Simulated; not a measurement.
# Mg2Ge (Fm-3m) in the unnamed code: convergence with wavefunction cutoff

Aim: find how far wavefunction cutoff must go before the results for Mg2Ge settle, at PBEsol. This setting moves, with any that are tied to it; all else stays.

All numbers are computed with the unnamed code; they aren't measurements. Logs are shortened: lines on timing, memory, paths and dates and some standing lists are left out, and cuts for length are marked.

### Step 1. The structure

Symmetry: Fm-3m, No. 225, cubic system. The conventional cell has a = 6.378 Å, b = 6.378 Å, c = 6.378 Å, α = 90.00°, β = 90.00°, γ = 90.00°. Ge (site symmetry m-3m) is surrounded by 8 Mg at 2.76 Å. Mg (site symmetry -43m) has 4 Ge at 2.76 Å as nearest neighbours.

### Step 2. With wavefunction cutoff 400 eV

File input.yaml:

```yaml
crystal:
  lattice:
    - [0.0, 3.189, 3.189]
    - [3.189, 0.0, 3.189]
    - [3.189, 3.189, 0.0]
  atoms:
    - { symbol: Ge, position: [0.0, 0.0, 0.0] }
    - { symbol: Mg, position: [0.75, 0.75, 0.75] }
    - { symbol: Mg, position: [0.25, 0.25, 0.25] }
hamiltonian:
  xc: pbesol
  pseudopotentials: { kind: paw, source: jth, xc_functional: pbe }
kpoints:
  mp_grid: { grid: [6, 6, 6] }
scf:
  occupations: { method: cold, width: 0.05 }
output:
  forces: true
  stress: true
  eigenvalues: true
basis:
  ecutwfc: "400 eV"
```

Potentials or basis: JTH PAW.

The run is started by

```bash
$ dft run input.yaml --threads 2 --pin off --max-ram 5632MiB --backend cpu --events-out ev --progress --plain --runs-dir out
```

The program printed:

```text
Warning: basis.ecutwfc = 400 eV is below the records' recommended 1080 eV, and the density's cutoff is lower with it unless basis.ecutrho_ratio is high enough to keep the records' density cutoff: compare with a run at a higher cutoff
Warning: the checks of this Ge dataset prove no rule for summing its radial tables, as where they were carried onto another mesh than they were made on, and Gregory's rule is taken, under which a leading mesh point left out moves its sums only by what lay on the interval it spanned. That does not make them correct, and they differ from Quantum ESPRESSO's on this file; a re-export a fraction of a mesh step off can move them. hamiltonian.pseudopotentials.radial_quadrature: simpson_from_first_knot sums it by `pw.x`'s rule; on a PAW file no value gives `pw.x`'s numbers. What more to know: hamiltonian.pseudopotentials.radial_quadrature, in the input reference
Warning: the checks of this Mg dataset prove no rule for summing its radial tables, as where they were carried onto another mesh than they were made on, and Gregory's rule is taken, under which a leading mesh point left out moves its sums only by what lay on the interval it spanned. That does not make them correct, and they differ from Quantum ESPRESSO's on this file; a re-export a fraction of a mesh step off can move them. hamiltonian.pseudopotentials.radial_quadrature: simpson_from_first_knot sums it by `pw.x`'s rule; on a PAW file no value gives `pw.x`'s numbers. What more to know: hamiltonian.pseudopotentials.radial_quadrature, in the input reference
Warning: RAYON_NUM_THREADS=2 ignored (pool sized by the plan → 2); use --threads N
Engine: dft, aarch64-unknown-linux-gnu
Pseudopotentials: kind: paw
Pseudopotential: Ge, paw, valence charge 14, recommended cutoff 1080 eV (normal), Ge.paw
Pseudopotential: Mg, paw, valence charge 10, recommended cutoff 900 eV (normal), Mg.paw
Functional definition: PBEsol
  exchange = pbesol_x
  correlation = pbesol_c
Crystal: 3 atoms, lattice volume = 64.862 Å³
Basis set: ecut = 400 eV, 1243 PW (Γ), exchange–correlation on 60×60×60 points (8 copies of the dense FFT grid, shifted against one another)
Bands: 21, of which v1, the nominal top of the filled ones, is band 17 counted from 1 (16 counted from 0)
Symmetry: 48 space group operations
Space group: Fm-3m (ITA 225), of the structure as read, at distance tolerance 4.0e-5 Å
k-points: 16 of 216
[... 24 lines left out ...]
Internal energy: -8076.545640 eV  (E = F + TS)
E sigma→0 (E₀):  -8076.545631 eV
Entropy (-TS):   0.000014 eV (0.005 meV/atom)
Fermi energy:    8.076526 eV
Step filling:    the computed levels leave a gap of 0.0898 eV = 1.8 smearing widths at the electron count; against every level under it full and every level over it empty, smearing changes F+E_penalty+E_count by +0.099 meV and its σ→0 estimate by +0.095 meV
--- Per-component energies (eV) ---
  E_band       = -808.960688
  E_kinetic    = 368.335555
  E_local      = -4388.234636  (includes V_loc(G=0)·N_el)
  E_nonlocal   = -883.166169
  E_hartree    = 1448.718427
  E_xc         = -127.972086
  E_vxc        = -164.294315  (∫ρ·V_xc dr)
  E_paw        = -1692.721303  (= ΣΔE_a)
  E_vpaw       = 1360.973046  (= ΣTr[D̂ρ^β])
  E_aug_tail   = -0.010487  (compensation charges beyond the density's cutoff)
  E_ewald      = -2802.530551
  E_core_change = 1.035611  (= ΣΔE_core)
  E_smearing   = 0.000014  (= −TS)
  E_closure    = -0.000000  (closes the sum)
  Σ components = -8076.545626   (vs F -8076.545626, Δ=0.00e0)
--- Forces (eV/Å), atoms counted from 1 ---
  atom   1  Ge    -0.00000000    -0.00000000     0.00000000
  atom   2  Mg    -0.00000000     0.00000000    -0.00000000
  atom   3  Mg    -0.00000000    -0.00000000    -0.00000000
  max |Σ_I F_I| component: 6.48e-17 eV/Å
--- Stress (GPa, compression-positive) ---
       -0.388971       0.000000      -0.000000
        0.000000      -0.388971       0.000000
        0.000000       0.000000      -0.388971
  P = ⅓ Tr σ = -0.3890 GPa (-3.890 kbar)
--- Band table (eV; the first three rows and the last of 16) ---
  k-point 0: bands = ["-67.6356", "-67.6328", "-34.5756", "-34.5756", "-34.5756", "-34.5612", "-34.5612", "-34.5612", "-15.6139", "-15.6139", "-15.6139", "-15.5961", "-15.5961", "-1.7234", "8.0346", "8.0346", "8.0346", "9.0322", "10.8778", "10.8778", "10.8778"]
  k-point 1: bands = ["-67.6351", "-67.6326", "-34.5741", "-34.5741", "-34.5736", "-34.5616", "-34.5616", "-34.5613", "-15.6128", "-15.6128", "-15.6126", "-15.5950", "-15.5950", "-1.4947", "6.1082", "7.7845", "7.7845", "9.6429", "11.2821", "11.2821", "11.7913"]
  k-point 2: bands = ["-67.6344", "-67.6330", "-34.5712", "-34.5712", "-34.5710", "-34.5638", "-34.5638", "-34.5638", "-15.6127", "-15.6120", "-15.6120", "-15.5945", "-15.5945", "-0.9069", "4.0945", "7.4371", "7.4371", "9.2316", "11.0746", "11.0746", "13.0641"]
  k-point 15: bands = ["-67.6341", "-67.6335", "-34.5777", "-34.5769", "-34.5718", "-34.5634", "-34.5586", "-34.5573", "-15.6138", "-15.6118", "-15.6110", "-15.5953", "-15.5942", "-0.0001", "3.8904", "4.9804", "5.4532", "9.7220", "10.3540", "13.0101", "13.5069"]
```

It took 0.6 s on 2 threads of Arm Neoverse V2, shared host; peak memory 0.26 GiB.

What came out:

```
Free energy            : -8076.5456 eV
Pressure               : -0.4 GPa
Band gap on the k mesh : 0.09 eV, indirect (least direct gap 1.00 eV)
```

### Step 3. With wavefunction cutoff 500 eV

input.yaml, as its differences from that of step 2:

```diff
@@ -21,2 +21,2 @@
 basis:
-  ecutwfc: "400 eV"
+  ecutwfc: "500 eV"
```

Potentials or basis: JTH PAW.

The run is started by

```bash
$ dft run input.yaml --threads 2 --pin off --max-ram 5632MiB --backend cpu --events-out ev --progress --plain --runs-dir out
```

It took 0.82 s on 2 threads of Arm Neoverse V2, shared host; peak memory 0.29 GiB.

Results:

| Property | Result |
| --- | --- |
| Free energy | -8076.6510 eV |
| Pressure | -0.4 GPa |
| Band gap on the k mesh | 0.09 eV, indirect (least direct gap 1.00 eV) |

### Step 4. With wavefunction cutoff 600 eV

input.yaml, as its differences from that of step 3:

```diff
@@ -21,2 +21,2 @@
 basis:
-  ecutwfc: "500 eV"
+  ecutwfc: "600 eV"
```

The run is started by

```bash
$ dft run input.yaml --threads 2 --pin off --max-ram 5632MiB --backend cpu --events-out ev --progress --plain --runs-dir out
```

Run time: 0.92 s. Hardware: 2 threads of Arm Neoverse V2, shared host; peak memory 0.31 GiB.

What came out:

| Quantity | Value |
| --- | --- |
| Free energy | -8076.6962 eV |
| Pressure | -0.4 GPa |
| Band gap on the k mesh | 0.09 eV, indirect (least direct gap 1.00 eV) |

### Step 5. With wavefunction cutoff 700 eV

input.yaml, as its differences from that of step 4:

```diff
@@ -21,2 +21,2 @@
 basis:
-  ecutwfc: "600 eV"
+  ecutwfc: "700 eV"
```

The run is started by

```bash
$ dft run input.yaml --threads 2 --pin off --max-ram 5632MiB --backend cpu --events-out ev --progress --plain --runs-dir out
```

Run time: 1 s. Hardware: 2 threads of Arm Neoverse V2, shared host; peak memory 0.32 GiB.

Results:

| Property | Result |
| --- | --- |
| Free energy | -8076.7082 eV |
| Pressure | -0.4 GPa |
| Band gap on the k mesh | 0.09 eV, indirect (least direct gap 1.00 eV) |

### Step 6. With wavefunction cutoff 850 eV

input.yaml, as its differences from that of step 5:

```diff
@@ -21,2 +21,2 @@
 basis:
-  ecutwfc: "700 eV"
+  ecutwfc: "850 eV"
```

Potentials or basis: JTH PAW.

The run is started by

```bash
$ dft run input.yaml --threads 2 --pin off --max-ram 5632MiB --backend cpu --events-out ev --progress --plain --runs-dir out
```

Wall time 1.2 s (2 threads of Arm Neoverse V2, shared host); peak memory 0.37 GiB.

It converged, with:

| Quantity | Value |
| --- | --- |
| Free energy | -8076.7152 eV |
| Pressure | -0.4 GPa |
| Band gap on the k mesh | 0.09 eV, indirect (least direct gap 1.00 eV) |

### Step 7. With wavefunction cutoff 1000 eV

input.yaml, as its differences from that of step 6:

```diff
@@ -21,2 +21,2 @@
 basis:
-  ecutwfc: "850 eV"
+  ecutwfc: "1000 eV"
```

The run is started by

```bash
$ dft run input.yaml --threads 2 --pin off --max-ram 5632MiB --backend cpu --events-out ev --progress --plain --runs-dir out
```

Wall time 1.4 s (2 threads of Arm Neoverse V2, shared host); peak memory 0.4 GiB.

The run converged. Its results:

```yaml
Free_energy: -8076.7189 eV
Pressure: -0.4 GPa
Band_gap_on_the_k_mesh: 0.09 eV, indirect (least direct gap 1.00 eV)
```

### Step 8. With wavefunction cutoff 1200 eV

input.yaml, as its differences from that of step 7:

```diff
@@ -21,2 +21,2 @@
 basis:
-  ecutwfc: "1000 eV"
+  ecutwfc: "1200 eV"
```

The run is started by

```bash
$ dft run input.yaml --threads 2 --pin off --max-ram 5632MiB --backend cpu --events-out ev --progress --plain --runs-dir out
```

Wall time 2.1 s (2 threads of Arm Neoverse V2, shared host); peak memory 0.47 GiB.

It converged, with:

```
Free energy            : -8076.7200 eV
Pressure               : -0.4 GPa
Band gap on the k mesh : 0.09 eV, indirect (least direct gap 1.00 eV)
```

### Step 9. With wavefunction cutoff 1400 eV

input.yaml, as its differences from that of step 8:

```diff
@@ -21,2 +21,2 @@
 basis:
-  ecutwfc: "1200 eV"
+  ecutwfc: "1400 eV"
```

Potentials or basis: JTH PAW.

The run is started by

```bash
$ dft run input.yaml --threads 2 --pin off --max-ram 5632MiB --backend cpu --events-out ev --progress --plain --runs-dir out
```

Run time: 2.6 s. Hardware: 2 threads of Arm Neoverse V2, shared host; peak memory 0.54 GiB.

It converged, with:

```
Free energy            : -8076.7211 eV
Pressure               : -0.4 GPa
Band gap on the k mesh : 0.09 eV, indirect (least direct gap 1.00 eV)
```

### Step 10. With wavefunction cutoff 1700 eV

input.yaml, as its differences from that of step 9:

```diff
@@ -21,2 +21,2 @@
 basis:
-  ecutwfc: "1400 eV"
+  ecutwfc: "1700 eV"
```

The run is started by

```bash
$ dft run input.yaml --threads 2 --pin off --max-ram 5632MiB --backend cpu --events-out ev --progress --plain --runs-dir out
```

Run time: 3.4 s. Hardware: 2 threads of Arm Neoverse V2, shared host; peak memory 0.62 GiB.

It converged, with:

| Property | Result |
| --- | --- |
| Free energy | -8076.7214 eV |
| Pressure | -0.4 GPa |
| Band gap on the k mesh | 0.09 eV, indirect (least direct gap 1.00 eV) |

### Step 11. The series at a glance

| wavefunction cutoff | energy less the tightest run, at zero smearing (meV/atom) | SCF cycles | CPU time (s) | peak memory (GiB) |
| --- | --- | --- | --- | --- |
| 400 eV | 58.58 | 7 | 1.1 | 0.26 |
| 500 eV | 23.45 | 7 | 1.5 | 0.29 |
| 600 eV | 8.39 | 7 | 1.7 | 0.31 |
| 700 eV | 4.39 | 7 | 1.9 | 0.32 |
| 850 eV | 2.07 | 7 | 2.3 | 0.37 |
| 1000 eV | 0.83 | 7 | 2.7 | 0.4 |
| 1200 eV | 0.45 | 7 | 4 | 0.47 |
| 1400 eV | 0.09 | 7 | 5 | 0.54 |
| 1700 eV | 0.00 | 7 | 6.6 | 0.62 |

Against the tightest run, the energy stays within 1 meV/atom from 1000 eV on. The tightest run that finished is the yardstick and may itself not be fully converged.
